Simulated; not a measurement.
Sr2CdPt2 (Immm) under several functionals

Plane-wave DFT with scalar-relativistic PAW potentials. The same structure was relaxed (cell and atoms, symmetry kept) in separate runs at each level. No spin polarisation.

Q: How do the levels PBE, PBE+D3(BJ), PBEsol, r2SCAN compare?

A:
| level | cutoff (eV) | k mesh | V (Å³/atom) | a (Å) | b (Å) | c (Å) | B0 (GPa) |
| --- | --- | --- | --- | --- | --- | --- | --- |
| PBEsol | 420 | 10×10×10 | 24.129 | 4.527 | 5.869 | 9.083 | 70 |
| PBE+D3(BJ) | 420 | 10×10×10 | 24.365 | 4.541 | 5.942 | 9.029 | – |
| r2SCAN | 500 | 10×10×10 | 24.893 | 4.540 | 5.983 | 9.164 | – |
| PBE | 420 | 10×10×10 | 25.491 | 4.581 | 6.031 | 9.226 | – |

The usual order of volumes, PBEsol < PBE, holds here (24.129, 25.491 Å³/atom). As a rule PBEsol, built on the gradient expansion of slowly varying densities, lies between LDA and PBE; PBE's stronger gradient term for exchange weakens bonds. Adding D3 to PBE changes the volume by -4.4 %; the term is attractive, so it pulls cells in. In metals the pairwise form ignores screening by the conduction electrons, so it can pull in too far. r2SCAN lies 2.3 % under PBE in volume.

Spin–orbit coupling is left out, which can shift energies with elements as heavy as these.

Time and hardware: 9 of the runs behind this (inputs of 5 atoms) took 2.6 to 10 min of wall time each (median 4.6 min), on one thread of Arm Neoverse V1 (where recorded). Of these: PBEsol fixed-volume relaxation (5 runs), 2.6 to 4.6 min each; r2SCAN cell relaxation, 10 min. Each time covers all that its run computed. Some hosts were shared, and the program was a development build.
